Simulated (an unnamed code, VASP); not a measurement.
## ScHO2 in VASP and in the unnamed code

File INCAR:

```
PREC = Accurate
ENCUT = 520
EDIFF = 1E-6
ISMEAR = 0
SIGMA = 0.05
LREAL = F
LASPH = T
NELM = 100
ALGO = Fast
ISIF = 2
LWAVE = F
LCHARG = F
GGA = PE
IVDW = 12
NBANDS = 20
```

The input KPOINTS:

```
regular mesh
0
Gamma
  9 9 9
```

Contents of POSCAR:

```
ScHO2
1.0
    1.6051195722      0.9267162171      4.4909599957
   -1.6051195722      0.9267162171      4.4909599957
    0.0000000000     -1.8534324342      4.4909599957
Sc H O
1 1 2
Direct
   -0.0571656777     -0.0571656777      0.0642307087
    0.5000000000      0.5000000000      0.5000000000
    0.5897283850      0.5897283850      0.5897283850
    0.4102716150      0.4102716150      0.4102716150
```

Input for the unnamed code:

```yaml
crystal:
  lattice:
    - [1.6051195722, 0.9267162171, 4.4909599957]
    - [-1.6051195722, 0.9267162171, 4.4909599957]
    - [0.0, -1.8534324342, 4.4909599957]
  atoms:
    - { symbol: Sc, position: [-0.0571656777, -0.0571656777, 0.0642307087] }
    - { symbol: H, position: [0.5, 0.5, 0.5] }
    - { symbol: O, position: [0.589728385, 0.589728385, 0.589728385] }
    - { symbol: O, position: [0.410271615, 0.410271615, 0.410271615] }
basis:
  ecutwfc: 420
kpoints:
  mp_grid: { grid: [9, 9, 9] }
hamiltonian:
  xc: pbe
  dispersion: d3bj
scf:
  occupations: { method: gaussian, width: 0.05 }
output:
  forces: true
  stress: true
  eigenvalues: true
```

Alike in both runs: task single point; functional PBE; dispersion D3(BJ); k mesh 9 × 9 × 9; occupations gaussian, width 0.05 eV; no spin polarisation.

|  | VASP | unnamed code |
| --- | --- | --- |
| version | VASP 6.6.1 | unnamed code |
| potentials or method | VASP PAW PBE potentials, release 64 (Sc_sv, H, O) | scalar-relativistic, plane waves, PAW |
| plane-wave cutoff (eV) | 520 | 420 |
| valence electrons in the cell | 24 | 24 |

|  | VASP | unnamed code | unnamed code less VASP |
| --- | --- | --- | --- |
| gap on the k mesh at the Fermi level (eV) | 3.64 | 3.66 | +0.023 |
| least direct gap on the mesh (eV) | 4.50 | 4.52 | +0.020 |
| pressure (GPa) | 7.4 | 6.5 | -0.90 |
| largest component of the traceless stress (GPa) | 14.01 | 13.61 | -0.398 |
| rms of the force components (eV/Å) | 1.876 | 1.828 | -0.0475 |

Atom by atom the forces differ by 0.058 eV/Å (rms over components).

Caveats: an odd mesh through Γ misses points on the zone boundary, where band edges often lie; forces of over 1 eV/Å show positions far from the minimum, so gaps and moduli don't describe the material at rest.
